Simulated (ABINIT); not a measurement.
## MnPd in ABINIT: convergence with boxcutmin

MnPd:

```
Pd Mn
1.0
     2.87700    0.00000    0.00000
     0.00000    2.87700    0.00000
     0.00000    0.00000    3.58500
Pd Mn
1 1
Direct
  0.50000 0.50000 0.50000
  0.00000 0.00000 0.00000
```

- Program: ABINIT 10.8.3 (patched build)
- Task: single point
- Functional: RPBE
- Potentials or basis: JTH PAW PBE v2.0
- Cutoff: 707 eV
- k mesh: 5 × 5 × 5
- Occupations: methfessel-paxton, width 0.05 eV
- Spin: collinear spin, ferromagnetic start
- Starting moments: [0.0, 4.0] μB

These are the settings of the first run; the series varies boxcutmin, with any setting tied to it.

Hardware: 1 thread of Intel(R) Xeon(R) 6975P-C (Granite Rapids) (shared host).

```tsv
boxcutmin	energy less the tightest run (meV/atom)	pressure (GPa)	SCF cycles	CPU time (s)	peak memory (GiB)
1.3	-0.03	8.56	24	34	0.13
1.5	-0.15	8.65	24	35	0.13
1.7	0.00	8.59	24	39	0.14
1.85	0.17	8.63	23	41	0.15
2	0.07	8.55	25	49	0.15
2.3	-0.06	8.52	24	48	0.17
2.7	0.00	8.54	25	69	0.21
```

Against the tightest run, the energy stays within 1 meV/atom from 1.3 on; the pressure stays within 0.1 GPa from 1.7 on. The tightest run that finished is the yardstick and may itself not be fully converged.

Caveat, for the tightest run too: the k mesh is coarse (spacing up to 0.44 Å⁻¹), so the values aren't converged; the PAW data sets were made with another functional, which shifts forces and pressure a little.
